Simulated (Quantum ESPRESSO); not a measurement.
# Cr (Im-3m) in Quantum ESPRESSO: notebook

The runs below take Cr through single point, equation of state, with PBE.

Everything below comes from runs of Quantum ESPRESSO 7.5. Logs are shortened: lines on timing, memory, paths and dates and some standing lists are left out, and cuts for length are marked.

**1. The structure**

Symmetry: Im-3m, No. 229, cubic system. Conventional cell: a = 2.969 Å, b = 2.969 Å, c = 2.969 Å, α = 90.00°, β = 90.00°, γ = 90.00°. Cr (site symmetry m-3m) has 8 Cr at 2.57 Å as nearest neighbours.

**2. Single point, PBE, collinear spin, ferromagnetic start, 12.30 Å³/atom**

File pw.in:

```
&CONTROL
  calculation = 'scf'
  prefix = 'pwscf'
  outdir = './tmp'
  pseudo_dir = './pseudo'
  tprnfor = .true.
  tstress = .true.
  disk_io = 'nowf'
/
&SYSTEM
  ibrav = 0
  nat = 1
  ntyp = 1
  ecutwfc = 45
  ecutrho = 360
  nbnd = 16
  occupations = 'smearing'
  smearing = 'fd'
  degauss = 0.00367493
  nspin = 2
  starting_magnetization(1) = 0.2143
/
&ELECTRONS
  conv_thr = 2d-10
  electron_maxstep = 120
  mixing_beta = 0.3
/
ATOMIC_SPECIES
Cr    51.9961 cr_pbe_v1.5.uspp.F.UPF
CELL_PARAMETERS angstrom
  -1.4541462833    1.4541462833    1.4541462833
   1.4541462833   -1.4541462833    1.4541462833
   1.4541462833    1.4541462833   -1.4541462833
ATOMIC_POSITIONS crystal
Cr     0.0000000000    0.0000000000    0.0000000000
K_POINTS automatic
12 12 12 0 0 0
```

Potentials or basis: GBRV 1.5 PBE.

On the command line:

```bash
OMP_NUM_THREADS=1 pw.x -in pw.in > pw.out
```

pw.out:

```text
This program is part of the open-source Quantum ESPRESSO suite
     for quantum simulation of materials; please cite
         "P. Giannozzi et al., J. Phys.:Condens. Matter 21 395502 (2009);
         "P. Giannozzi et al., J. Phys.:Condens. Matter 29 465901 (2017);
         "P. Giannozzi et al., J. Chem. Phys. 152 154105 (2020);
     in publications or presentations arising from this work. More details at

     Message from routine setup:
     using ibrav=0 with symmetry is DISCOURAGED, use correct ibrav instead

     G-vector sticks info
     --------------------
     sticks:   dense  smooth     PW     G-vecs:    dense   smooth      PW
     Sum         619     307    129                 9597     3367     935

     Using Slab Decomposition

     bravais-lattice index     =            0
     lattice parameter (alat)  =       4.7596  a.u.
     unit-cell volume          =      83.0005 (a.u.)^3
     number of atoms/cell      =            1
     number of atomic types    =            1
     number of electrons       =        14.00
     number of Kohn-Sham states=           16
     kinetic-energy cutoff     =      45.0000  Ry
     charge density cutoff     =     360.0000  Ry
     scf convergence threshold =      2.0E-10
     mixing beta               =       0.3000
     number of iterations used =            8  plain     mixing
     Exchange-correlation=  SLA  PW   PBX  PBC
                           (   1   4   3   4   0   0   0)

     celldm(1)=   4.759569  celldm(2)=   0.000000  celldm(3)=   0.000000
     celldm(4)=   0.000000  celldm(5)=   0.000000  celldm(6)=   0.000000

     crystal axes: (cart. coord. in units of alat)
               a(1) = (  -0.577350   0.577350   0.577350 )
               a(2) = (   0.577350  -0.577350   0.577350 )
               a(3) = (   0.577350   0.577350  -0.577350 )

     reciprocal axes: (cart. coord. in units 2 pi/alat)
               b(1) = ( -0.000000  0.866025  0.866025 )
               b(2) = (  0.866025 -0.000000  0.866025 )
               b(3) = (  0.866025  0.866025  0.000000 )

     PseudoPot. # 1 for Cr read from file:
     cr_pbe_v1.5.uspp.F.UPF
     Pseudo is Ultrasoft + core correction, Zval = 14.0
     Generated by new atomic code, or converted to UPF format
     Using radial grid of  857 points,  6 beta functions with:
                l(1) =   0
                l(2) =   0
                l(3) =   1
                l(4) =   1
                l(5) =   2
                l(6) =   2
     Q(r) pseudized with  8 coefficients,  rinner =    0.950   0.950   0.950
                                                       0.950   0.950

     atomic species   valence    mass     pseudopotential
     Cr               14.00    51.99610     Cr( 1.00)

     Starting magnetic structure
     atomic species   magnetization
     Cr              0.214

     48 Sym. Ops., with inversion, found

   Cartesian axes

     site n.     atom                  positions (alat units)
         1        Cr     tau(   1) = (   0.0000000   0.0000000   0.0000000  )

     number of k points=    72  Fermi-Dirac smearing, width (Ry)=  0.0037
                       cart. coord. in units 2pi/alat
        k(    1) = (   0.0000000   0.0000000   0.0000000), wk =   0.0005787
        k(    2) = (   0.0721688   0.0721688   0.0000000), wk =   0.0069444
        k(    3) = (   0.1443376   0.1443376   0.0000000), wk =   0.0069444
        k(    4) = (   0.2165064   0.2165064   0.0000000), wk =   0.0069444
        k(    5) = (   0.2886751   0.2886751   0.0000000), wk =   0.0069444
        k(    6) = (   0.3608439   0.3608439   0.0000000), wk =   0.0069444
[... 64 lines left out ...]
        k(   71) = (  -0.8660254  -0.0721688  -0.0721688), wk =   0.0069444
        k(   72) = (  -0.8660254  -0.8660254  -0.8660254), wk =   0.0005787

     Dense  grid:     9597 G-vectors     FFT dimensions: (  30,  30,  30)

     Smooth grid:     3367 G-vectors     FFT dimensions: (  24,  24,  24)

     Check: negative core charge=   -0.000012
     Generating pointlists ...
     new r_m :   0.4125 (alat units)  1.9633 (a.u.) for type    1

     Initial potential from superposition of free atoms

     starting charge      13.0000, renormalised to      14.0000

     negative rho (up, down):  6.301E-04 4.077E-04
     Starting wfcs are   10 randomized atomic wfcs +    6 random wfcs

     Self-consistent Calculation

     iteration #  1     ecut=    45.00 Ry     beta= 0.30
     Davidson diagonalization with overlap
     ethr =  1.00E-02,  avg # of iterations =  5.4

     negative rho (up, down):  6.806E-04 5.786E-04

     total energy              =    -175.17139057 Ry
     estimated scf accuracy    <       2.30612037 Ry

     total magnetization       =     0.53 Bohr mag/cell
     absolute magnetization    =     0.54 Bohr mag/cell

     iteration #  2     ecut=    45.00 Ry     beta= 0.30
     Davidson diagonalization with overlap
     ethr =  1.00E-02,  avg # of iterations =  1.4

     negative rho (up, down):  5.787E-04 6.501E-04

     total energy              =    -175.43698627 Ry
     estimated scf accuracy    <       0.11857199 Ry

     total magnetization       =     0.76 Bohr mag/cell
     absolute magnetization    =     0.78 Bohr mag/cell

     iteration #  3     ecut=    45.00 Ry     beta= 0.30
     Davidson diagonalization with overlap
     ethr =  8.47E-04,  avg # of iterations =  1.7

     negative rho (up, down):  1.937E-04 6.600E-04

     total energy              =    -175.47084184 Ry
     estimated scf accuracy    <       0.03018056 Ry

     total magnetization       =     0.65 Bohr mag/cell
     absolute magnetization    =     0.66 Bohr mag/cell

     iteration #  4     ecut=    45.00 Ry     beta= 0.30
     Davidson diagonalization with overlap
     ethr =  2.16E-04,  avg # of iterations =  1.7

     negative rho (up, down):  3.604E-04 6.592E-04

     total energy              =    -175.46834518 Ry
     estimated scf accuracy    <       0.06638903 Ry

     total magnetization       =     0.05 Bohr mag/cell
     absolute magnetization    =     0.10 Bohr mag/cell

     iteration #  5     ecut=    45.00 Ry     beta= 0.30
     Davidson diagonalization with overlap
     ethr =  2.16E-04,  avg # of iterations =  2.0

     negative rho (up, down):  2.593E-04 7.538E-04

     total energy              =    -175.48760760 Ry
     estimated scf accuracy    <       0.01436403 Ry

     total magnetization       =     0.07 Bohr mag/cell
     absolute magnetization    =     0.11 Bohr mag/cell

     iteration #  6     ecut=    45.00 Ry     beta= 0.30
     Davidson diagonalization with overlap
     ethr =  1.03E-04,  avg # of iterations =  1.1

     negative rho (up, down):  5.787E-04 4.648E-04

     total energy              =    -175.48056075 Ry
     estimated scf accuracy    <       0.02043392 Ry

     total magnetization       =     0.26 Bohr mag/cell
     absolute magnetization    =     0.30 Bohr mag/cell

     iteration #  7     ecut=    45.00 Ry     beta= 0.30
     Davidson diagonalization with overlap
     ethr =  1.03E-04,  avg # of iterations =  1.4

     negative rho (up, down):  4.942E-04 5.383E-04

     total energy              =    -175.49045655 Ry
     estimated scf accuracy    <       0.00069685 Ry

     total magnetization       =    -0.06 Bohr mag/cell
     absolute magnetization    =     0.06 Bohr mag/cell

     iteration #  8     ecut=    45.00 Ry     beta= 0.30
     Davidson diagonalization with overlap
     ethr =  4.98E-06,  avg # of iterations =  1.6

     negative rho (up, down):  4.976E-04 5.299E-04

     total energy              =    -175.49103383 Ry
     estimated scf accuracy    <       0.00010518 Ry

     total magnetization       =     0.02 Bohr mag/cell
     absolute magnetization    =     0.03 Bohr mag/cell

     iteration #  9     ecut=    45.00 Ry     beta= 0.30
     Davidson diagonalization with overlap
     ethr =  7.51E-07,  avg # of iterations =  1.1

     negative rho (up, down):  5.113E-04 5.191E-04

     total energy              =    -175.49107257 Ry
     estimated scf accuracy    <       0.00005082 Ry

     total magnetization       =     0.01 Bohr mag/cell
     absolute magnetization    =     0.02 Bohr mag/cell

     iteration # 10     ecut=    45.00 Ry     beta= 0.30
     Davidson diagonalization with overlap
     ethr =  3.63E-07,  avg # of iterations =  1.2

     negative rho (up, down):  5.111E-04 5.185E-04

     total energy              =    -175.49108592 Ry
     estimated scf accuracy    <       0.00000631 Ry

     total magnetization       =     0.00 Bohr mag/cell
     absolute magnetization    =     0.00 Bohr mag/cell

     iteration # 11     ecut=    45.00 Ry     beta= 0.30
     Davidson diagonalization with overlap
     ethr =  4.51E-08,  avg # of iterations =  1.5

     negative rho (up, down):  5.151E-04 5.155E-04

     total energy              =    -175.49108867 Ry
     estimated scf accuracy    <       0.00000453 Ry

     total magnetization       =     0.00 Bohr mag/cell
     absolute magnetization    =     0.00 Bohr mag/cell

     iteration # 12     ecut=    45.00 Ry     beta= 0.30
     Davidson diagonalization with overlap
     ethr =  3.24E-08,  avg # of iterations =  1.0

     negative rho (up, down):  5.150E-04 5.156E-04

     total energy              =    -175.49108991 Ry
     estimated scf accuracy    <          9.8E-09 Ry

     total magnetization       =     0.00 Bohr mag/cell
     absolute magnetization    =     0.00 Bohr mag/cell

     iteration # 13     ecut=    45.00 Ry     beta= 0.30
     Davidson diagonalization with overlap
     ethr =  7.03E-11,  avg # of iterations =  2.0

     negative rho (up, down):  5.151E-04 5.156E-04

     total energy              =    -175.49108993 Ry
     estimated scf accuracy    <       0.00000001 Ry

     total magnetization       =     0.00 Bohr mag/cell
     absolute magnetization    =     0.00 Bohr mag/cell

     iteration # 14     ecut=    45.00 Ry     beta= 0.30
     Davidson diagonalization with overlap
     ethr =  7.03E-11,  avg # of iterations =  1.0

     negative rho (up, down):  5.153E-04 5.153E-04

     total energy              =    -175.49108993 Ry
     estimated scf accuracy    <       0.00000001 Ry

     total magnetization       =     0.00 Bohr mag/cell
     absolute magnetization    =     0.00 Bohr mag/cell

     iteration # 15     ecut=    45.00 Ry     beta= 0.30
     Davidson diagonalization with overlap
     ethr =  7.03E-11,  avg # of iterations =  1.0

     negative rho (up, down):  5.153E-04 5.153E-04

     Magnetic moment per site  (integrated on atomic sphere of radius R)
     atom   1 (R=0.412)  charge= 12.2678  magn=  0.0000

     End of self-consistent calculation

     Number of k-points >= 100: set verbosity='high' to print the bands.

     the Fermi energy is    18.0823 ev

!    total energy              =    -175.49108994 Ry
     estimated scf accuracy    <          4.9E-11 Ry
     smearing contrib. (-TS)   =      -0.00038462 Ry
     internal energy E=F+TS    =    -175.49070532 Ry

     The total energy is F=E-TS. E is the sum of the following terms:
     one-electron contribution =     -61.28729208 Ry
     hartree contribution      =      37.96541297 Ry
     xc contribution           =     -22.38247390 Ry
     ewald contribution        =    -129.78635232 Ry

     total magnetization       =     0.00 Bohr mag/cell
     absolute magnetization    =     0.00 Bohr mag/cell

     convergence has been achieved in  15 iterations

     negative rho (up, down):  5.153E-04 5.153E-04

     Forces acting on atoms (cartesian axes, Ry/au):

     atom    1 type  1   force =     0.00000000    0.00000000    0.00000000

     Total force =     0.000000     Total SCF correction =     0.000000

     Computing stress (Cartesian axis) and pressure

     negative rho (up, down):  5.153E-04 5.153E-04
          total   stress  (Ry/bohr**3)                   (kbar)     P=     -146.23
  -0.00099404  -0.00000000  -0.00000000         -146.23       -0.00       -0.00
  -0.00000000  -0.00099404  -0.00000000           -0.00     -146.23       -0.00
  -0.00000000  -0.00000000  -0.00099404           -0.00       -0.00     -146.23

=------------------------------------------------------------------------------=
   JOB DONE.
=------------------------------------------------------------------------------=
```

It took 18 s on 1 thread of INTEL XEON PLATINUM 8581C at 2.10GHz (Emerald Rapids), shared host; peak memory 0.08 GiB.

What came out:

- Free energy: -2387.6779 eV
- Pressure: -14.6 GPa
- Band gap on the k mesh: none (metal or under the smearing width)
- Net moment: 0.00 μB per cell
- Absolute moment: 0.00 μB per cell
- Valence electrons inside the program's atomic spheres: Cr 12.27

Caveat: the starting moments collapsed, and a magnetic state may lie lower.

**3. Single point, PBE, collinear spin, ferromagnetic start, 12.56 Å³/atom**

pw.in, as its differences from that of step 2:

```diff
@@ -30,5 +30,5 @@
 CELL_PARAMETERS angstrom
-  -1.4541462833    1.4541462833    1.4541462833
-   1.4541462833   -1.4541462833    1.4541462833
-   1.4541462833    1.4541462833   -1.4541462833
+  -1.4643870875    1.4643870875    1.4643870875
+   1.4643870875   -1.4643870875    1.4643870875
+   1.4643870875    1.4643870875   -1.4643870875
 ATOMIC_POSITIONS crystal
```

Potentials or basis: GBRV 1.5 PBE.

On the command line:

```bash
OMP_NUM_THREADS=1 pw.x -in pw.in > pw.out
```

Run time: 16 s. Hardware: 1 thread of INTEL XEON PLATINUM 8581C at 2.10GHz (Emerald Rapids), shared host; peak memory 0.08 GiB.

It converged, with:

| Property | Result |
| --- | --- |
| Free energy | -2387.6510 eV |
| Pressure | -18.5 GPa |
| Band gap on the k mesh | none (metal or under the smearing width) |
| Net moment | 0.00 μB per cell |
| Absolute moment | 0.00 μB per cell |
| Valence electrons inside the program's atomic spheres | Cr 12.28 |

Caveat: the starting moments collapsed, and a magnetic state may lie lower.

**4. Single point, PBE, collinear spin, ferromagnetic start, 12.82 Å³/atom**

pw.in, as its differences from that of step 3:

```diff
@@ -30,5 +30,5 @@
 CELL_PARAMETERS angstrom
-  -1.4643870875    1.4643870875    1.4643870875
-   1.4643870875   -1.4643870875    1.4643870875
-   1.4643870875    1.4643870875   -1.4643870875
+  -1.4744866279    1.4744866279    1.4744866279
+   1.4744866279   -1.4744866279    1.4744866279
+   1.4744866279    1.4744866279   -1.4744866279
 ATOMIC_POSITIONS crystal
```

On the command line:

```bash
OMP_NUM_THREADS=1 pw.x -in pw.in > pw.out
```

It took 19 s on 1 thread of INTEL XEON PLATINUM 8581C at 2.10GHz (Emerald Rapids), shared host; peak memory 0.08 GiB.

The run converged. Its results:

| Quantity | Value |
| --- | --- |
| Free energy | -2387.6182 eV |
| Pressure | -21.9 GPa |
| Band gap on the k mesh | none (metal or under the smearing width) |
| Net moment | 0.00 μB per cell |
| Absolute moment | 0.00 μB per cell |
| Valence electrons inside the program's atomic spheres | Cr 12.30 |

Caveat: the starting moments collapsed, and a magnetic state may lie lower.

**5. Single point, PBE, collinear spin, ferromagnetic start, 13.08 Å³/atom**

pw.in, as its differences from that of step 4:

```diff
@@ -30,5 +30,5 @@
 CELL_PARAMETERS angstrom
-  -1.4744866279    1.4744866279    1.4744866279
-   1.4744866279   -1.4744866279    1.4744866279
-   1.4744866279    1.4744866279   -1.4744866279
+  -1.4844496776    1.4844496776    1.4844496776
+   1.4844496776   -1.4844496776    1.4844496776
+   1.4844496776    1.4844496776   -1.4844496776
 ATOMIC_POSITIONS crystal
```

On the command line:

```bash
OMP_NUM_THREADS=1 pw.x -in pw.in > pw.out
```

Run time: 16 s. Hardware: 1 thread of INTEL XEON PLATINUM 8581C at 2.10GHz (Emerald Rapids), shared host; peak memory 0.08 GiB.

Results (log left out):

```
Free energy                                           : -2387.5801 eV
Pressure                                              : -24.9 GPa
Band gap on the k mesh                                : none (metal or under the smearing width)
Net moment                                            : 0.00 μB per cell
Absolute moment                                       : 0.00 μB per cell
Valence electrons inside the program's atomic spheres : Cr 12.31
```

Caveat: the starting moments collapsed, and a magnetic state may lie lower.

**6. Single point, PBE, collinear spin, ferromagnetic start, 13.35 Å³/atom**

pw.in, as its differences from that of step 5:

```diff
@@ -30,5 +30,5 @@
 CELL_PARAMETERS angstrom
-  -1.4844496776    1.4844496776    1.4844496776
-   1.4844496776   -1.4844496776    1.4844496776
-   1.4844496776    1.4844496776   -1.4844496776
+  -1.4942807567    1.4942807567    1.4942807567
+   1.4942807567   -1.4942807567    1.4942807567
+   1.4942807567    1.4942807567   -1.4942807567
 ATOMIC_POSITIONS crystal
```

Potentials or basis: GBRV 1.5 PBE.

On the command line:

```bash
OMP_NUM_THREADS=1 pw.x -in pw.in > pw.out
```

Run time: 22 s. Hardware: 1 thread of INTEL XEON PLATINUM 8581C at 2.10GHz (Emerald Rapids), shared host; peak memory 0.08 GiB.

The run converged. Its results:

```
Free energy                                           : -2387.5373 eV
Pressure                                              : -27.6 GPa
Band gap on the k mesh                                : none (metal or under the smearing width)
Net moment                                            : 0.00 μB per cell
Absolute moment                                       : 0.00 μB per cell
Valence electrons inside the program's atomic spheres : Cr 12.33
```

Caveat: the starting moments collapsed, and a magnetic state may lie lower.

**7. Single point, PBE, collinear spin, ferromagnetic start, 13.61 Å³/atom**

pw.in, as its differences from that of step 6:

```diff
@@ -30,5 +30,5 @@
 CELL_PARAMETERS angstrom
-  -1.4942807567    1.4942807567    1.4942807567
-   1.4942807567   -1.4942807567    1.4942807567
-   1.4942807567    1.4942807567   -1.4942807567
+  -1.5039841504    1.5039841504    1.5039841504
+   1.5039841504   -1.5039841504    1.5039841504
+   1.5039841504    1.5039841504   -1.5039841504
 ATOMIC_POSITIONS crystal
```

On the command line:

```bash
OMP_NUM_THREADS=1 pw.x -in pw.in > pw.out
```

Run time: 26 s. Hardware: 1 thread of INTEL XEON PLATINUM 8581C at 2.10GHz (Emerald Rapids), shared host; peak memory 0.08 GiB.

Results (log left out):

```yaml
Free_energy: -2387.4904 eV
Pressure: -30.0 GPa
Band_gap_on_the_k_mesh: none (metal or under the smearing width)
Net_moment: 0.00 μB per cell
Absolute_moment: 0.00 μB per cell
Valence_electrons_inside_the_program's_atomic_spheres: Cr 12.34
```

Caveat: the starting moments collapsed, and a magnetic state may lie lower.

**8. Single point, PBE, collinear spin, ferromagnetic start, 13.87 Å³/atom**

pw.in, as its differences from that of step 7:

```diff
@@ -30,5 +30,5 @@
 CELL_PARAMETERS angstrom
-  -1.5039841504    1.5039841504    1.5039841504
-   1.5039841504   -1.5039841504    1.5039841504
-   1.5039841504    1.5039841504   -1.5039841504
+  -1.5135639255    1.5135639255    1.5135639255
+   1.5135639255   -1.5135639255    1.5135639255
+   1.5135639255    1.5135639255   -1.5135639255
 ATOMIC_POSITIONS crystal
```

On the command line:

```bash
OMP_NUM_THREADS=1 pw.x -in pw.in > pw.out
```

Wall time 18 s (1 thread of INTEL XEON PLATINUM 8581C at 2.10GHz (Emerald Rapids), shared host); peak memory 0.09 GiB.

The run converged. Its results:

```yaml
Free_energy: -2387.4399 eV
Pressure: -32.0 GPa
Band_gap_on_the_k_mesh: none (metal or under the smearing width)
Net_moment: 0.00 μB per cell
Absolute_moment: 0.00 μB per cell
Valence_electrons_inside_the_program's_atomic_spheres: Cr 12.35
```

Caveat: the cell as given lies far from equilibrium; the starting moments collapsed, and a magnetic state may lie lower.

**9. Equation of state, PBE, collinear spin, ferromagnetic start**

Potentials or basis: GBRV 1.5 PBE.

No new run: the results of the series are fitted here.

What came out:

* Equilibrium volume: 11.53 Å³/atom (rough: see the caveat)
* Bulk modulus: 260 GPa (rough)

Energy against volume, from the lowest point:
```
volume (Å³/atom)  energy (meV/atom)
          12.299               0.00
          12.561              26.89
          12.823              59.74
          13.084              97.84
          13.346             140.62
          13.608             187.51
          13.870             238.01
```

Caveat: the minimum lies near or beyond the end of the volumes run.
